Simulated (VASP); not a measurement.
# Ni (Fm-3m) in VASP: further runs

One crystal, Ni, is run at these levels: PBE; tasks: single point.

All numbers are computed with VASP 6.6.1; they aren't measurements. Logs are shortened: lines on timing, memory, paths and dates and some standing lists are left out, and cuts for length are marked.

**1. Starting point**

The structure is cubic, space group Fm-3m (No. 225). Conventional cell: a = 3.524 Å, b = 3.524 Å, c = 3.524 Å, α = 90.00°, β = 90.00°, γ = 90.00°. Ni (site symmetry m-3m) is surrounded by 12 Ni at 2.49 Å.

**2. Single point, PBE, collinear spin, ferromagnetic start**

INCAR

```
SYSTEM = Ni
PREC = Accurate
ENCUT = 200
EDIFF = 1E-7
ISMEAR = 0
SIGMA = 0.1
LREAL = .FALSE.
LASPH = .TRUE.
NELM = 150
ALGO = Normal
ISIF = 2
LWAVE = .FALSE.
LCHARG = .FALSE.
ISPIN = 2
MAGMOM = 0.8
LORBIT = 11
LMAXMIX = 4
GGA = PE
```

KPOINTS

```
Automatic mesh
0
G
  14 14 14
  0 0 0
```

POSCAR

```
Ni
1.0
    0.0000000000      1.7619350000      1.7619350000
    1.7619350000      0.0000000000      1.7619350000
    1.7619350000      1.7619350000      0.0000000000
Ni
1
Direct
    0.0000000000      0.0000000000      0.0000000000
```

Potentials or basis: VASP PAW PBE potentials, release 64 (Ni).

The run is started by

```sh
cat potpaw_PBE.64/Ni/POTCAR > POTCAR
mpirun -np 1 vasp_std > vasp.out
```

OUTCAR:

```text
SYSTEM = Ni
   PREC = Accurate
   ENCUT = 200
   EDIFF = 1E-7
   ISMEAR = 0
   LREAL = .FALSE.
   LASPH = .TRUE.
   NELM = 150
   ISIF = 2
   ISPIN = 2
   LORBIT = 11
   GGA = PE

 ion  position               nearest neighbor table
   1  0.000  0.000  0.000-

  LATTYP: Found a face centered cubic cell.
 ALAT       =     3.5238700000

  Lattice vectors:

 A1 = (   0.0000000000,   1.7619350000,   1.7619350000)
 A2 = (   1.7619350000,   0.0000000000,   1.7619350000)
 A3 = (   1.7619350000,   1.7619350000,   0.0000000000)

Analysis of symmetry for initial positions (statically):
=====================================================================
 Subroutine PRICEL returns:
 Original cell was already a primitive cell.

 Routine SETGRP: Setting up the symmetry group for a
 face centered cubic supercell.

 Subroutine GETGRP returns: Found 48 space group operations
 (whereof 48 operations were pure point group operations)
 out of a pool of 48 trial point group operations.

The static configuration has the point symmetry O_h .

Analysis of symmetry for dynamics (positions and initial velocities):
=====================================================================
 Subroutine PRICEL returns:
 Original cell was already a primitive cell.

 Routine SETGRP: Setting up the symmetry group for a
 face centered cubic supercell.

 Subroutine GETGRP returns: Found 48 space group operations
 (whereof 48 operations were pure point group operations)
 out of a pool of 48 trial point group operations.

The dynamic configuration has the point symmetry O_h .

Analysis of structural, dynamic, and magnetic symmetry:
=====================================================================
 Subroutine PRICEL returns:
 Original cell was already a primitive cell.

 Routine SETGRP: Setting up the symmetry group for a
 face centered cubic supercell.

 Subroutine GETGRP returns: Found 48 space group operations
 (whereof 48 operations were pure point group operations)
 out of a pool of 48 trial point group operations.

The overall configuration has the point symmetry O_h .

 Subroutine INISYM returns: Found 48 space group operations
 (whereof 48 operations are pure point group operations),
 and found     1 'primitive' translations

----------------------------------------------------------------------------------------

                                     Primitive cell

  volume of cell :      10.9396

  direct lattice vectors                    reciprocal lattice vectors
     0.000000000  1.761935000  1.761935000    -0.283778914  0.283778914  0.283778914
     1.761935000  0.000000000  1.761935000     0.283778914 -0.283778914  0.283778914
     1.761935000  1.761935000  0.000000000     0.283778914  0.283778914 -0.283778914

  length of vectors
     2.491752373  2.491752373  2.491752373     0.491519496  0.491519496  0.491519496

  position of ions in fractional coordinates (direct lattice)
     0.000000000  0.000000000  0.000000000

  ion indices of the primitive-cell ions
   primitive index   ion index
                 1           1

----------------------------------------------------------------------------------------

 KPOINTS: Automatic mesh

Automatic generation of k-mesh.
 Grid dimensions read from file:
 generate k-points for:   14   14   14

 Generating k-lattice:

  Cartesian coordinates                     Fractional coordinates (reciprocal lattice)
    -0.020269922  0.020269922  0.020269922     0.071428571  0.000000000  0.000000000
     0.020269922 -0.020269922  0.020269922     0.000000000  0.071428571  0.000000000
     0.020269922  0.020269922 -0.020269922     0.000000000  0.000000000  0.071428571

  Length of vectors
     0.035108535  0.035108535  0.035108535

  Shift w.r.t. Gamma in fractional coordinates (k-lattice)
     0.000000000  0.000000000  0.000000000

 Subroutine IBZKPT returns following result:
 ===========================================

 Found    104 irreducible k-points:

 Following reciprocal coordinates:
            Coordinates               Weight
  0.000000  0.000000  0.000000      1.000000
  0.071429  0.000000  0.000000      8.000000
  0.142857  0.000000  0.000000      8.000000
  0.214286  0.000000  0.000000      8.000000
  0.285714  0.000000  0.000000      8.000000
  0.357143  0.000000  0.000000      8.000000
[... 16 lines left out ...]
  0.214286  0.142857  0.000000     24.000000
  0.285714  0.142857  0.000000     24.000000
 [... further k-points ...]
   k-points           NKPTS =    104   k-points in BZ     NKDIM =    104   number of bands    NBANDS=      9
   number of dos      NEDOS =    301   number of ions     NIONS =      1
   total plane-waves  NPLWV =   1728
   dimension x,y,z NGX =    12 NGY =   12 NGZ =   12
   dimension x,y,z NGXF=    24 NGYF=   24 NGZF=   24
   ions per type =               1
   NGX,Y,Z   is equivalent  to a cutoff of   8.01,  8.01,  8.01 a.u.
   NGXF,Y,Z  is equivalent  to a cutoff of  16.01, 16.01, 16.01 a.u.
 SYSTEM =  Ni
   PREC   = accura    normal or accurate (medium, high low for compatibility)
   ISTART =      0    job   : 0-new  1-cont  2-samecut
   ICHARG =      2    charge: 1-file 2-atom 10-const
   ISPIN  =      2    spin polarized calculation?
   LNONCOLLINEAR =      F non collinear calculations
   LSORBIT =      F    spin-orbit coupling
   LASPH  =      T    aspherical Exc in radial PAW
   ENCUT  =  200.0 eV  14.70 Ry    3.83 a.u.   2.87  2.87  2.87*2*pi/ulx,y,z
   NELM   =    150;   NELMIN=  2; NELMDL= -5     # of ELM steps
   EDIFF  = 0.1E-06   stopping-criterion for ELM
   LREAL  =      F    real-space projection
   EDIFFG = 0.1E-05   stopping-criterion for IOM
   NSW    =      0    number of steps for IOM
   IBRION =     -1    ionic relax: 0-MD 1-quasi-New 2-CG
   NFREE  =      0    steps in history (QN), initial steepest desc. (CG)
   ISIF   =      2    stress and relaxation
   ISYM   =      2    0-nonsym 1-usesym 2-fastsym
   POTIM  = 0.5000    time-step for ionic-motion
   TEBEG  =    0.0;   TEEND  =   0.0 temperature during run
   PSTRESS=    0.0 pullay stress
   NELECT =      10.0000    total number of electrons
   NUPDOWN=      -1.0000    fix difference up-down
   EMIN   =  10.00;   EMAX   =-10.00  energy-range for DOS
   EFERMI =   0.00;   METHOD = LEGACY
   ISMEAR =     0;   SIGMA  =   0.10  broadening in eV -4-tet -1-fermi 0-gaus
   EFERMI_NEDOS =   21; number of points for ismear=-14 and -15
   IALGO  =     38    algorithm
   IMIX   =      4    mixing-type and parameters
     AMIX     =   0.40;   BMIX     =  1.00
     AMIX_MAG =   1.60;   BMIX_MAG =  1.00
  volume/ion in A,a.u.               =      10.94        73.82
  Fermi-wavevector in a.u.,A,eV,Ry     =   1.588821  3.002436 34.345893  2.524352
  Thomas-Fermi vector in A             =   2.687765
   LORBIT       =     11    0 simple, 1 ext, 2 COOP (PROOUT), +10 PAW based schemes
   GGA     = PE    functional components
   LHFCALC =     F    Hartree Fock is set to
   AEXX    =    0.0000 exact exchange contribution
   IVDW    =     0    specifies the selected vdW correction
   LEPSILON=     F    determine dielectric tensor
   LRPA    =     F    only Hartree local field effects (RPA)
 spin polarized calculation
 Gauss-broadening in eV      SIGMA  =   0.10
  energy-cutoff  :      200.00
  volume of cell :       10.94
 maximum number of plane-waves:        76
   NGX =  5   NGY =  5   NGZ =  5

 number of electron      10.0000001 magnetization       0.5419543

 Free energy of the ion-electron system (eV)
  ---------------------------------------------------
  ext. energy  EPLUGINS =         0.00000000
  ---------------------------------------------------
  free energy    TOTEN  =        -4.99070699 eV

  energy without entropy =       -4.97873720  energy(sigma->0) =       -4.98472210

 E-fermi :   8.9165     XC(G=0): -13.1778

 val. band max:        8.9153170683   @ k =  -0.2857   0.3571   0.0714
 cond. band min:       8.9180207708   @ k =   0.5000   0.4286   0.0714
 fundamental gap:      0.0027037025
 Fermi energy:         8.9165168464

 spin component 1

 k-point     1 :       0.0000    0.0000    0.0000
  band No.  band energies     occupation
      1       0.3273      1.00000
      2       6.6766      1.00000
      3       6.6766      1.00000
      4       6.6766      1.00000
      5       7.7286      1.00000
      6       7.7286      1.00000
      7      33.1265      0.00000
      8      36.8118      0.00000
      9      36.8118      0.00000

 k-point     2 :       0.0714    0.0000    0.0000
  band No.  band energies     occupation
      1       0.5259      1.00000
      2       6.6354      1.00000
      3       6.7252      1.00000
      4       6.7252      1.00000
      5       7.8309      1.00000
      6       7.8309      1.00000
      7      32.4833      0.00000
      8      34.8569      0.00000
      9      36.5083      0.00000
[... 253 lines left out ...]
 k-point    24 :       0.2857    0.1429    0.0000
  band No.  band energies     occupation
      1       2.9472      1.00000
      2       6.0509      1.00000
      3       6.9263      1.00000
      4       7.1526      1.00000
      5       7.7163      1.00000
      6       8.1209      1.00000
      7      24.8886      0.00000
      8      30.3867      0.00000
      9      31.3156      0.00000

 [... further k-points ...]

 spin component 2

 k-point     1 :       0.0000    0.0000    0.0000
  band No.  band energies     occupation
      1       0.2856      1.00000
      2       7.3174      1.00000
      3       7.3174      1.00000
      4       7.3174      1.00000
      5       8.2297      1.00000
      6       8.2297      1.00000
      7      32.9603      0.00000
      8      36.7871      0.00000
      9      36.7871      0.00000

 k-point     2 :       0.0714    0.0000    0.0000
  band No.  band energies     occupation
      1       0.4844      1.00000
      2       7.2703      1.00000
      3       7.3671      1.00000
      4       7.3671      1.00000
      5       8.3275      1.00000
      6       8.3275      1.00000
      7      32.3752      0.00000
      8      34.8099      0.00000
      9      36.5001      0.00000
[... 253 lines left out ...]
 k-point    24 :       0.2857    0.1429    0.0000
  band No.  band energies     occupation
      1       2.9363      1.00000
      2       6.6243      1.00000
      3       7.4543      1.00000
      4       7.7763      1.00000
      5       8.2948      1.00000
      6       8.6664      0.99980
      7      24.9651      0.00000
      8      30.4388      0.00000
      9      31.2468      0.00000

 [... further k-points ...]
[... 5 lines left out ...]
  --------------------------------------------------------------------------------------
  -------------------------------------------------------------------------------------
  Total       -8.2400656     -8.2400656     -8.2400656      0.0000000      0.0000000     -0.0000000
  in kB    -1206.8175170  -1206.8175170  -1206.8175170      0.0000000      0.0000000     -0.0000000
  external PRESSURE =   -1206.8175170 kB  Pullay stress =       0.0000000 kB

 VOLUME and BASIS-vectors are now :
 -----------------------------------------------------------------------------
  energy-cutoff  :      200.00
  volume of cell :       10.94
      direct lattice vectors                 reciprocal lattice vectors
     0.000000000  1.761935000  1.761935000    -0.283778914  0.283778914  0.283778914
     1.761935000  0.000000000  1.761935000     0.283778914 -0.283778914  0.283778914
     1.761935000  1.761935000  0.000000000     0.283778914  0.283778914 -0.283778914

 POSITION                                       TOTAL-FORCE (eV/Angst)
 -----------------------------------------------------------------------------------
      0.00000      0.00000      0.00000        -0.000000     -0.000000      0.000000
 -----------------------------------------------------------------------------------
    total drift:                               -0.000000     -0.000000     -0.000000

  FREE ENERGIE OF THE ION-ELECTRON SYSTEM (eV)
  ---------------------------------------------------
  free  energy   TOTEN  =        -4.9907069919 eV

  energy  without entropy=       -4.9787372001  energy(sigma->0) =       -4.98472210

 total charge

# of ion       s       p       d       tot
------------------------------------------
    1        0.484   0.478   8.520   9.482

 magnetization (x)

# of ion       s       p       d       tot
------------------------------------------
    1       -0.008  -0.023   0.589   0.558
```

Wall time 7.4 s (1 thread of Intel Xeon Platinum 8559C (Emerald Rapids), shared host); peak memory 0.11 GiB.

The run converged, but a check on its numbers failed (symmetry, net force, bounds or a known fault of this set-up), so they aren't taken as properties of the crystal.

Caveat: the cutoff lies under the usual one of these potentials, so the numbers hold a large basis-set error; the pressure on the cell as given is tens of GPa.

(Part 1 of 2 ends here.)
